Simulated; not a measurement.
A crystal relaxed with r2SCAN in a PAW code has space group P4/mmm (No. 123) and a = 3.855 Å, c = 4.065 Å.

```
atom  site       x       y       z
  Xx    1a  0.0000  0.0000  0.0000
   O    2f  0.0000  0.5000  0.0000
   F    1b  0.0000  0.0000  0.5000
```

With r2SCAN the valence top lies at A and the conduction bottom at Γ, 2.02 eV higher; the smallest vertical gap, at Γ, is 3.01 eV. With HSE06 the valence top lies at A and the conduction bottom at Γ, 3.05 eV higher; the smallest vertical gap, at Γ, is 4.06 eV. The PBE gap is indirect, 1.63 eV (A to Γ), below the direct gap of 2.58 eV at Γ. Meshes: r2SCAN 6×6×6, HSE06 4×4×4, PBE 6×6×6. r2SCAN's ε∞ is 4.9 along x and y, 2.7 along z.

**Question.** Which element is Xx?
A. V
B. Sb
C. Nb
D. Ta

**Answer.** D. Xx is Ta: a 4-atom cell of TaO₂F (P4/mmm) from a materials database. Around Ta lie 4 O at 1.93 Å and 2 F at 2.03 Å; around O lie 2 Ta at 1.93 Å; around F lie 2 Ta at 2.03 Å.

Calculated for a static, non-magnetic cell.

No spin-orbit coupling is included; it can move band edges with weight on the heavy atoms by tenths of an eV.

The meshes of the hybrids are coarse, so their gaps aren't converged to the digits shown.

Run times: 8 timed runs behind this (inputs of 4 atoms) needed 1.1 to 40 s of wall time each (median 5.8 s), on 2 threads of Intel Xeon 6975P-C (Granite Rapids). Among them: PBE band structure, 1.5 s; r2SCAN single point, 2.3 s; r2SCAN relaxation, 8.6 s; HSE06 single point, 19 s. Each time covers all that its run computed. The hosts were shared, and the program was a development build.
